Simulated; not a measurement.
# TiSe2 (P-3m1): notebook

The runs below take TiSe2 through relaxation of cell and atoms, with revPBE, r2SCAN+D4.

The COD entry that gives the cell may itself be a prediction, so a difference from it is no test against experiment.

Everything below comes from runs of the program. Logs are shortened: lines on timing, memory, paths and dates and some standing lists are left out, and cuts for length are marked.

## (1) Starting point

It takes space group P-3m1 (No. 164, trigonal). The conventional cell has a = 3.536 Å, b = 3.536 Å, c = 6.004 Å, α = 90.00°, β = 90.00°, γ = 120.00°. Around Se (site symmetry 3m) lie 3 Ti at 2.55 Å. Ti (site symmetry -3m) is surrounded by 6 Se at 2.55 Å.

## (2) Relaxation of cell and atoms, revPBE

File input.yaml:

```yaml
crystal:
  lattice:
    - [3.536, 0.0, 0.0]
    - [-1.768, 3.0622658278, 0.0]
    - [0.0, 0.0, 6.004]
  atoms:
    - { symbol: Se, position: [0.6666666667, 0.3333333333, 0.7448] }
    - { symbol: Se, position: [0.3333333333, 0.6666666667, 0.2552] }
    - { symbol: Ti, position: [0.0, 0.0, 0.0] }
hamiltonian:
  xc: revpbe
  pseudopotentials: { kind: paw }
kpoints:
  mp_grid: { grid: [9, 9, 5] }
scf:
  occupations: { method: fermi_dirac, width: 0.05 }
output:
  forces: true
  stress: true
relax:
  f_tol: 0.01
  max_steps: 40
  cell: { stress_tol: 0.05 }
```

Potentials or basis: built-in PAW.

Started as:

```sh
$ dft run input.yaml --threads 2 --pin off --max-ram 5120MiB --backend cpu --events-out ev --progress --plain --runs-dir out
```

Log:

```text
Warning: RAYON_NUM_THREADS=2 ignored (pool sized by the plan → 2); use --threads N
Engine: dft, x86_64-unknown-linux-gnu
Pseudopotentials: kind: paw
Pseudopotential: Se, paw, valence charge 16, recommended cutoff 420 eV (normal), Se.paw
Pseudopotential: Ti, paw, valence charge 12, recommended cutoff 420 eV (normal), Ti.paw
Functional definition: revPBE
  parameter kappa = 1.245
  parameter beta = 0.06672455060314922
  exchange = pbe_x(kappa = kappa, mu = beta*pi^2/3)
  correlation = pbe_c(beta = beta)
Crystal: 3 atoms, lattice volume = 65.012 Å³
Basis set: ecut = 420 eV, 1287 PW (Γ), exchange–correlation on 48×48×90 points (8 copies of the dense FFT grid, shifted against one another)
Bands: 27, of which v1, the nominal top of the filled ones, is band 22 counted from 1 (21 counted from 0)
Symmetry: 12 space group operations
Space group: P-3m1 (ITA 164), of the structure as read, at distance tolerance 4.0e-5 Å
k-points: 50 of 405
Non-local potential: Se, projectors of the file, l = 0: 2, l = 1: 2, l = 2: 3, l = 3: 1
Non-local potential: Ti, projectors of the file, l = 0: 3, l = 1: 2, l = 2: 3, l = 3: 1
PAW form: soft (Blöchl's): semilocal exchange-correlation on the pseudo side does not see the compensation charge
PAW frozen core: Se, regenerated for the run's functional, and the local potential with it (the file was generated under x = pbe(κ = 0.804, μ = 0.2195149727645171), c = pbe(β = 0.06672455060314922))
PAW frozen core: Ti, regenerated for the run's functional, and the local potential with it (the file was generated under x = pbe(κ = 0.804, μ = 0.2195149727645171), c = pbe(β = 0.06672455060314922))
PAW one-centre angular grid: Se, 590 points (default); XC on 64 Gauss nodes
PAW one-centre angular grid: Ti, 590 points (default); XC on 64 Gauss nodes
Initial density: superposition of atomic densities (neutral atoms: chi_scale 0, normalization atom), corrected by the library's trained network
Initial wavefunctions: pseudopotential atomic-orbital guess
Functional: x = revpbe(κ = 1.245, μ = 0.2195149727645171), c = pbe(β = 0.06672455060314922)
SCF iter   1: F=—  HF=-13452.832378 eV  |F-HF|=—  |Δ(HF+E_count)|=         —  Δρ=3.31e-3  dr2=1.57e-2  ethr=1.77e-3  ⟨swp⟩=5.6  Hψ=5018  notcnv=0
preconditioner: auto → LDOS  [metal: Δε(μ)=0.051 eV  Ē_g=7.202 eV  σ=0.050 eV  W_gap=0.25  n_scr=22 (ndim 8)  ℏωp=18.4 eV  f_vac=0.032  D(μ)=0.80/eV (n_scr^D=2)  β→1.0]
SCF iter   2: F=—  HF=-13452.837376 eV  |F-HF|=—  |Δ(HF+E_count)|=   5.00e-3  Δρ=5.70e-3  dr2=4.67e-2  ethr=3.56e-5  ⟨swp⟩=2.1  Hψ=2315  notcnv=0
SCF iter   3: F=—  HF=-13452.832398 eV  |F-HF|=—  |Δ(HF+E_count)|=   4.98e-3  Δρ=8.03e-4  dr2=8.30e-4  ethr=3.56e-5  ⟨swp⟩=2.0  Hψ=1892  notcnv=0
SCF iter   4: F=—  HF=-13452.832313 eV  |F-HF|=—  |Δ(HF+E_count)|=   8.43e-5  Δρ=7.39e-5  dr2=5.15e-6  ethr=1.89e-6  ⟨swp⟩=1.1  Hψ=1357  notcnv=0
SCF iter   5: F=—  HF=-13452.832317 eV  |F-HF|=—  |Δ(HF+E_count)|=   3.25e-6  Δρ=2.92e-5  dr2=9.79e-7  ethr=1.17e-8  ⟨swp⟩=2.0  Hψ=2401  notcnv=0
SCF iter   6: F=-13452.832316 eV  HF=-13452.832316 eV  |F-HF|=4.13e-10  |Δ(HF+E_count)|=   3.67e-7  Δρ=4.00e-6  dr2=6.71e-9  ethr=2.27e-10  ⟨swp⟩=3.0  Hψ=5859  notcnv=0
SCF 1 converged in 6 iterations: F = -13452.832316 eV  dr2 = 6.71e-9
relax step   1: F+E_penalty+E_count = -13452.83231617 eV  Δ(F+E_penalty+E_count) = +0.000e0 eV  max|allowed force component| = 1.286e-1 eV/Å  Δτ_max = 0.0000 Å  P = +3.234 GPa  Ω = 65.012 Å³  (6 SCF iters, dr2 threshold 1.00e-7 eV, accepted)
Crystal: 3 atoms, lattice volume = 71.085 Å³
Basis set: ecut = 420 eV, 1377 PW (Γ), exchange–correlation on 48×48×90 points (8 copies of the dense FFT grid, shifted against one another)
Initial density: handed on by an earlier stage of this run
Initial wavefunctions: those handed on with the density
iter 1 solved again at ethr=1.54e-3 eV; its pass at ethr=3.10e-3 eV (dr2=6.78e-1 eV) is discarded
SCF iter   1: F=—  HF=-13452.979152 eV  |F-HF|=—  |Δ(HF+E_count)|=         —  Δρ=1.79e-2  dr2=6.76e-1  ethr=1.54e-3  ⟨swp⟩=1.0  Hψ=6899  notcnv=0
preconditioner: auto → LDOS  [metal: Δε(μ)=0.019 eV  Ē_g=7.109 eV  σ=0.050 eV  W_gap=0.09  n_scr=22 (ndim 8)  ℏωp=17.6 eV  f_vac=0.111  D(μ)=0.64/eV (n_scr^D=2)  β→1.0]
SCF iter   2: F=—  HF=-13453.321509 eV  |F-HF|=—  |Δ(HF+E_count)|=   3.42e-1  Δρ=4.85e-2  dr2=4.44e0  ethr=1.54e-3  ⟨swp⟩=4.0  Hψ=3037  notcnv=0  recentre
SCF iter   3: F=—  HF=-13452.899323 eV  |F-HF|=—  |Δ(HF+E_count)|=   4.22e-1  Δρ=6.75e-3  dr2=7.21e-2  ethr=1.54e-3  ⟨swp⟩=3.0  Hψ=2325  notcnv=0
SCF iter   4: F=—  HF=-13452.891969 eV  |F-HF|=—  |Δ(HF+E_count)|=   7.35e-3  Δρ=1.46e-3  dr2=2.60e-3  ethr=1.64e-4  ⟨swp⟩=2.0  Hψ=1589  notcnv=0
SCF iter   5: F=—  HF=-13452.892077 eV  |F-HF|=—  |Δ(HF+E_count)|=   1.09e-4  Δρ=7.07e-4  dr2=6.99e-4  ethr=5.91e-6  ⟨swp⟩=3.0  Hψ=2585  notcnv=0
SCF iter   6: F=—  HF=-13452.891996 eV  |F-HF|=—  |Δ(HF+E_count)|=   8.13e-5  Δρ=3.51e-4  dr2=1.74e-4  ethr=1.59e-6  ⟨swp⟩=1.0  Hψ=1351  notcnv=0
SCF iter   7: F=—  HF=-13452.891979 eV  |F-HF|=—  |Δ(HF+E_count)|=   1.77e-5  Δρ=4.36e-5  dr2=2.42e-6  ethr=3.96e-7  ⟨swp⟩=1.1  Hψ=1353  notcnv=0
SCF iter   8: F=-13452.891978 eV  HF=-13452.891978 eV  |F-HF|=1.80e-9  |Δ(HF+E_count)|=   4.09e-7  Δρ=8.71e-6  dr2=4.12e-8  ethr=6.82e-10  ⟨swp⟩=5.0  Hψ=5866  notcnv=0
SCF 2 converged in 8 iterations: F = -13452.891978 eV  dr2 = 4.12e-8
relax step   2: F+E_penalty+E_count = -13452.89197809 eV  Δ(F+E_penalty+E_count) = -5.966e-2 eV  max|allowed force component| = 9.952e-2 eV/Å  Δτ_max = 0.0887 Å  P = +0.463 GPa  Ω = 71.085 Å³  energy of the carried Pulay correction = -4.487e-4 eV  (8 SCF iters, dr2 threshold 3.00e-7 eV, accepted)
Crystal: 3 atoms, lattice volume = 73.495 Å³
Basis set: ecut = 420 eV, 1397 PW (Γ), exchange–correlation on 48×48×90 points (8 copies of the dense FFT grid, shifted against one another)
iter 1 solved again at ethr=8.43e-5 eV; its pass at ethr=3.10e-3 eV (dr2=3.71e-2 eV) is discarded
SCF iter   1: F=—  HF=-13452.927244 eV  |F-HF|=—  |Δ(HF+E_count)|=         —  Δρ=4.97e-3  dr2=3.61e-2  ethr=8.43e-5  ⟨swp⟩=2.0  Hψ=8155  notcnv=0
[... 184 lines left out ...]
SCF iter   6: F=—  HF=-13452.974587 eV  |F-HF|=—  |Δ(HF+E_count)|=   2.00e-8  Δρ=1.29e-6  dr2=1.49e-9  ethr=3.81e-11  ⟨swp⟩=2.0  Hψ=2429  notcnv=0
SCF iter   7: F=—  HF=-13452.974587 eV  |F-HF|=—  |Δ(HF+E_count)|=  1.09e-11  Δρ=4.58e-7  dr2=7.85e-11  ethr=3.39e-12  ⟨swp⟩=2.0  Hψ=2403  notcnv=0
SCF iter   8: F=-13452.974587 eV  HF=-13452.974587 eV  |F-HF|=7.28e-12  |Δ(HF+E_count)|=  4.73e-11  Δρ=9.71e-8  dr2=6.84e-12  ethr=1.00e-12  ⟨swp⟩=6.9  Hψ=7227  notcnv=0
SCF 17 converged in 8 iterations: F = -13452.974587 eV  dr2 = 6.84e-12
relax step  17: F+E_penalty+E_count = -13452.97458686 eV  Δ(F+E_penalty+E_count) = -3.595e-5 eV  max|allowed force component| = 2.727e-3 eV/Å  Δτ_max = 0.0034 Å  P = -0.007 GPa  Ω = 94.062 Å³  energy of the carried Pulay correction = -7.304e-4 eV  (8 SCF iters, accepted)
Crystal: 3 atoms, lattice volume = 94.198 Å³
iter 1 solved again at ethr=2.69e-7 eV; its pass at ethr=3.10e-3 eV (dr2=1.18e-4 eV) is discarded
SCF iter   1: F=—  HF=-13452.974434 eV  |F-HF|=—  |Δ(HF+E_count)|=         —  Δρ=2.08e-4  dr2=1.10e-4  ethr=2.69e-7  ⟨swp⟩=2.0  Hψ=6445  notcnv=0
preconditioner: auto → LDOS  [insulator: Δε(μ)=0.285 eV  Ē_g=6.892 eV  σ=0.050 eV  W_gap=0.66  n_scr=24 (ndim 8)  ℏωp=15.3 eV  f_vac=0.318  D(μ)=0.75/eV (n_scr^D=2)  ε∞_Penn≈5.9  β→1.0]
SCF iter   2: F=—  HF=-13452.974476 eV  |F-HF|=—  |Δ(HF+E_count)|=   4.14e-5  Δρ=3.54e-4  dr2=4.34e-4  ethr=2.50e-7  ⟨swp⟩=3.0  Hψ=2952  notcnv=0  recentre
SCF iter   3: F=—  HF=-13452.974422 eV  |F-HF|=—  |Δ(HF+E_count)|=   5.42e-5  Δρ=8.61e-5  dr2=1.60e-5  ethr=2.50e-7  ⟨swp⟩=2.0  Hψ=1655  notcnv=0
SCF iter   4: F=—  HF=-13452.974571 eV  |F-HF|=—  |Δ(HF+E_count)|=   1.50e-4  Δρ=1.67e-5  dr2=2.49e-7  ethr=3.64e-8  ⟨swp⟩=2.0  Hψ=1669  notcnv=0
SCF iter   5: F=—  HF=-13452.974571 eV  |F-HF|=—  |Δ(HF+E_count)|=   8.78e-8  Δρ=3.25e-6  dr2=4.30e-9  ethr=5.65e-10  ⟨swp⟩=2.0  Hψ=2271  notcnv=0
SCF iter   6: F=—  HF=-13452.974571 eV  |F-HF|=—  |Δ(HF+E_count)|=   4.79e-9  Δρ=7.65e-7  dr2=4.40e-10  ethr=9.78e-12  ⟨swp⟩=2.0  Hψ=2440  notcnv=0
SCF iter   7: F=-13452.974571 eV  HF=-13452.974571 eV  |F-HF|=3.64e-12  |Δ(HF+E_count)|=  2.40e-10  Δρ=1.88e-7  dr2=1.24e-11  ethr=1.00e-12  ⟨swp⟩=5.0  Hψ=8138  notcnv=0
SCF 18 converged in 7 iterations: F = -13452.974571 eV  dr2 = 1.24e-11
relax step  18: F+E_penalty+E_count = -13452.97457110 eV  Δ(F+E_penalty+E_count) = +1.577e-5 eV  max|allowed force component| = 5.806e-5 eV/Å  Δτ_max = 0.0017 Å  P = -0.000 GPa  Ω = 94.198 Å³  energy of the carried Pulay correction = -7.487e-4 eV  (7 SCF iters, accepted)
Basis set: ecut = 420 eV, 1823 PW (Γ), exchange–correlation on 48×48×120 points (8 copies of the dense FFT grid, shifted against one another)
iter 1 solved again at ethr=1.03e-6 eV; its pass at ethr=3.10e-3 eV (dr2=4.52e-4 eV) is discarded
SCF iter   1: F=—  HF=-13452.967757 eV  |F-HF|=—  |Δ(HF+E_count)|=         —  Δρ=8.49e-4  dr2=3.48e-4  ethr=1.03e-6  ⟨swp⟩=3.1  Hψ=8637  notcnv=0
preconditioner: auto → LDOS  [insulator: Δε(μ)=0.282 eV  Ē_g=6.887 eV  σ=0.050 eV  W_gap=0.65  n_scr=24 (ndim 8)  ℏωp=15.3 eV  f_vac=0.318  D(μ)=0.75/eV (n_scr^D=2)  ε∞_Penn≈5.9  β→1.0]
SCF iter   2: F=—  HF=-13452.975889 eV  |F-HF|=—  |Δ(HF+E_count)|=   8.13e-3  Δρ=3.41e-4  dr2=1.21e-3  ethr=7.91e-7  ⟨swp⟩=3.7  Hψ=2418  notcnv=0  recentre
SCF iter   3: F=—  HF=-13452.973075 eV  |F-HF|=—  |Δ(HF+E_count)|=   2.81e-3  Δρ=2.85e-4  dr2=2.45e-5  ethr=7.91e-7  ⟨swp⟩=3.0  Hψ=2179  notcnv=0
SCF iter   4: F=—  HF=-13452.973808 eV  |F-HF|=—  |Δ(HF+E_count)|=   7.33e-4  Δρ=1.69e-4  dr2=4.56e-5  ethr=5.58e-8  ⟨swp⟩=3.1  Hψ=2186  notcnv=0
SCF iter   5: F=—  HF=-13452.974578 eV  |F-HF|=—  |Δ(HF+E_count)|=   7.70e-4  Δρ=1.05e-4  dr2=1.06e-5  ethr=5.58e-8  ⟨swp⟩=2.9  Hψ=1896  notcnv=0
SCF iter   6: F=—  HF=-13452.975366 eV  |F-HF|=—  |Δ(HF+E_count)|=   7.88e-4  Δρ=2.36e-5  dr2=7.01e-7  ethr=2.42e-8  ⟨swp⟩=3.0  Hψ=1970  notcnv=0
SCF iter   7: F=—  HF=-13452.975412 eV  |F-HF|=—  |Δ(HF+E_count)|=   4.66e-5  Δρ=4.36e-6  dr2=2.93e-8  ethr=1.59e-9  ⟨swp⟩=2.8  Hψ=1857  notcnv=0
SCF iter   8: F=—  HF=-13452.975414 eV  |F-HF|=—  |Δ(HF+E_count)|=   1.59e-6  Δρ=6.63e-7  dr2=4.54e-10  ethr=6.66e-11  ⟨swp⟩=3.0  Hψ=1897  notcnv=0
SCF iter   9: F=—  HF=-13452.975414 eV  |F-HF|=—  |Δ(HF+E_count)|=   2.68e-8  Δρ=1.90e-7  dr2=2.84e-10  ethr=1.03e-12  ⟨swp⟩=3.2  Hψ=2136  notcnv=0
SCF iter  10: F=—  HF=-13452.975414 eV  |F-HF|=—  |Δ(HF+E_count)|=  2.11e-10  Δρ=8.22e-8  dr2=5.10e-11  ethr=1.00e-12  ⟨swp⟩=2.0  Hψ=1613  notcnv=0
SCF iter  11: F=-13452.975414 eV  HF=-13452.975414 eV  |F-HF|=3.64e-12  |Δ(HF+E_count)|=  1.82e-11  Δρ=9.94e-9  dr2=4.32e-13  ethr=1.00e-12  ⟨swp⟩=6.6  Hψ=5444  notcnv=0
SCF 19 converged in 11 iterations: F = -13452.975414 eV  dr2 = 4.32e-13
relax step  19: F+E_penalty+E_count = -13452.97541398 eV  Δ(F+E_penalty+E_count) = -8.429e-4 eV  max|allowed force component| = 2.799e-4 eV/Å  Δτ_max = 0.0000 Å  P = +0.004 GPa  Ω = 94.198 Å³  stress off target by 3.32e-2 GPa  SCF on the basis re-selected at this cell (its energy is not comparable with the rows above)  (11 SCF iters)
basis re-selected at this cell: Δ(F+E_penalty+E_count) = -8.429e-4 eV, ΔP = +0.004 GPa vs the last step (what re-selecting the basis moved, of the pressure what is left beyond the Pulay correction that the steps carried, after the strain that the cell walked since its last selection, with what the two solves' SCF thresholds leave and, on support functions, any second-order correction that the steps lacked; it is no measure of the basis error at this ecutwfc). The dense FFT grid was sized anew with the basis: this SCF ran on 24×24×60 points, the steps before it on 24×24×54, so part of this shift can come from that change (see relax.cell in the input reference). This SCF's stress stands 3.32e-2 GPa from its target on what of the cell is left free (relax.cell.stress_tol is 5.00e-2 GPa) and its largest allowed force component is 2.80e-4 eV/Å (relax.f_tol is 1.00e-2 eV/Å): within both
SCF converged after 11 iterations
Free energy (F): -13452.975414 eV
Harris-Foulkes:  -13452.975414 eV  (|F-HF|=3.64e-12)
Internal energy: -13452.969361 eV  (E = F + TS)
E sigma→0 (E₀):  -13452.972387 eV
Entropy (-TS):   -0.006053 eV (-2.018 meV/atom)
Fermi energy:    5.042588 eV
--- Per-component energies (eV) ---
  E_band       = -1120.572540
  E_kinetic    = 507.215046
  E_local      = -9523.464318  (includes V_loc(G=0)·N_el)
  E_nonlocal   = -1188.465509
  E_hartree    = 4564.905182
  E_xc         = -306.546140
  E_vxc        = -318.391082  (∫ρ·V_xc dr)
  E_paw        = -4879.478148  (= ΣΔE_a)
  E_vpaw       = 272.724091  (= ΣTr[D̂ρ^β])
  E_aug_tail   = -0.001070  (compensation charges beyond the density's cutoff)
  E_ewald      = -2626.701749
  E_core_change = -0.432654  (= ΣΔE_core)
  E_smearing   = -0.006053  (= −TS)
  E_closure    = -0.000000  (closes the sum)
  Σ components = -13452.975414   (vs F -13452.975414, Δ=0.00e0)
--- Forces (eV/Å), atoms counted from 1 ---
  atom   1  Se    -0.00000000    -0.00000000     0.00027986
  atom   2  Se     0.00000000     0.00000000    -0.00027986
  atom   3  Ti    -0.00000000     0.00000000     0.00000000
  max |Σ_I F_I| component: 6.94e-18 eV/Å
--- Stress (GPa, compression-positive) ---
       -0.010607      -0.000000       0.000000
       -0.000000      -0.010607      -0.000000
        0.000000      -0.000000       0.033241
  P = ⅓ Tr σ = 0.0040 GPa (0.040 kbar)
--- Relaxed structure (16 steps of the walk, 16 accepted, 3 SCFs on fresh bases) ---
  F+E_penalty+E_count = -13452.97541398 eV   max|allowed force component| = 2.799e-4 eV/Å   (the final SCF, on the basis selected at the relaxed cell)
  cell:  # Å, volume = 94.1981 Å³
    - [3.574857011011574, 3.8395321285872424e-32, 1.9428149853250442e-16]
    - [-1.787428505505787, 3.0959169864329303, -4.8570374633126166e-17]
    - [3.298829516927842e-16, 9.522900548044856e-17, 8.51126208348871]
  atoms:
    - { symbol: Se, position: [0.6666666666666665, 0.3333333333333333, 0.8181514304593634] }
    - { symbol: Se, position: [0.3333333333333333, 0.6666666666666666, 0.18184856954063658] }
    - { symbol: Ti, position: [-1.8239053280124585e-35, -6.33338465926218e-34, 1.1557118427560342e-18] }
```

Wall time 33 s (2 threads of Intel Xeon 6975P-C (Granite Rapids), shared host); peak memory 0.5 GiB.

What came out:

```
Free energy                            : -13452.9754 eV
Relaxed volume                         : 31.40 Å³/atom
Relaxed cell                           : a = 3.575 Å, b = 3.575 Å, c = 8.511 Å, α = 90.00°, β = 90.00°, γ = 120.00°
Space group after relaxing (to 0.05 Å) : P-3m1 (No. 164)
Energy gained by relaxing              : 47.7 meV/atom
Ionic steps                            : 19
Pressure after relaxing                : 0.0 GPa
```

The path:
| step | energy change (eV) | largest force (eV/Å) | volume (Å³) |
| --- | --- | --- | --- |
| 1 | 0.0000 | 0.1286 | 65.01 |
| 2 | -0.0597 | 0.0995 | 71.09 |
| 3 | -0.0904 | 0.0494 | 73.49 |
| 4 | -0.1042 | 0.0507 | 76.23 |
| 5 | -0.1054 | 0.0205 | 77.41 |
| 6 | -0.1055 | 0.0011 | 77.39 |
| 7 | -0.1164 | 0.0006 | 77.39 |
| 8 | -0.1249 | 0.0000 | 79.80 |
| 9 | -0.1325 | 0.0354 | 83.02 |
| 10 | -0.1358 | 0.0111 | 85.95 |
| 11 | -0.1359 | 0.0002 | 86.73 |
| 12 | -0.1388 | 0.0002 | 86.73 |
| 13 | -0.1403 | 0.0019 | 88.42 |
| 14 | -0.1419 | 0.0371 | 91.61 |
| 15 | -0.1421 | 0.0236 | 94.78 |
| 16 | -0.1422 | 0.0054 | 94.32 |
| 17 | -0.1423 | 0.0027 | 94.06 |
| 18 | -0.1423 | 0.0001 | 94.20 |
| 19 | -0.1431 | 0.0003 | 94.20 |

Final structure:
```
CELL_PARAMETERS angstrom
3.57486 0.00000 0.00000
-1.78743 3.09592 0.00000
0.00000 0.00000 8.51126
ATOMIC_POSITIONS crystal
Se 0.66667 0.33333 0.81815
Se 0.33333 0.66667 0.18185
Ti 0.00000 0.00000 0.00000
```

Caveat: the volume moved by over 15 %; the plane-wave basis is chosen anew once the cell has moved, so the energies of steps on either side of that aren't comparable; this functional lacks dispersion, which binds the layers, so the pressure and a relaxed spacing across them are unreliable, and here the layers came unbound; the volume moved by +45 % from the deposited cell, more than functionals usually miss; the PAW data sets come from PBE, with cores solved anew for the run's functional, which leaves a small shift of forces and pressure. revPBE gives volumes clearly too large for solids.

## (3) Relaxation of cell and atoms, r2SCAN+D4

input.yaml, as its differences from that of step 2:

```diff
@@ -10,4 +10,5 @@
 hamiltonian:
-  xc: revpbe
+  xc: r2scan
   pseudopotentials: { kind: paw }
+  dispersion: d4
 kpoints:
@@ -19,2 +20,6 @@
   stress: true
+  write_density: true
+  write_potential: true
+  elf: true
+  volumetric_format: npy
 relax:
```

Potentials or basis: built-in PAW.

Started as:

```sh
$ dft run input.yaml --threads 2 --pin off --max-ram 5120MiB --backend cpu --events-out ev --progress --plain --runs-dir out
```

Run time: 19 s. Hardware: 2 threads of Intel Xeon 6975P-C (Granite Rapids), shared host; peak memory 0.62 GiB.

It converged, with:

```
Free energy                            : -13464.8823 eV
Relaxed volume                         : 22.30 Å³/atom
Relaxed cell                           : a = 3.541 Å, b = 3.541 Å, c = 6.161 Å, α = 90.00°, β = 90.00°, γ = 120.00°
Space group after relaxing (to 0.05 Å) : P-3m1 (No. 164)
Energy gained by relaxing              : 2.5 meV/atom
Ionic steps                            : 6
Pressure after relaxing                : 0.0 GPa
Band gap on the k mesh                 : none (metal or under the smearing width)
```

The path:
```tsv
step	energy change (eV)	largest force (eV/Å)	volume (Å³)
1	0.0000	0.1573	65.01
2	-0.0062	0.0043	66.28
3	-0.0069	0.0167	66.72
4	-0.0071	0.0079	66.91
5	-0.0071	0.0011	66.91
6	-0.0074	0.0012	66.91
```

Final structure:
```
Se Ti
1.0
     3.54116    0.00000    0.00000
    -1.77058    3.06674    0.00000
     0.00000    0.00000    6.16148
Se Ti
2 1
Direct
  0.66667 0.33333 0.75275
  0.33333 0.66667 0.24725
  0.00000 0.00000 0.00000
```

Levels at points of the mesh, in eV from the Fermi level:
```csv
k point,band 20,band 21,band 22,band 23,band 24,band 25
"(0.00, 0.00, 0.00)",-0.20,0.29,0.29,0.45,0.45,0.76
```

Caveat: the plane-wave basis is chosen anew once the cell has moved, so the energies of steps on either side of that aren't comparable; the PAW data sets come from PBE, with cores solved anew for the run's functional, which leaves a small shift of forces and pressure. Zero-point motion and thermal expansion aren't in these numbers.
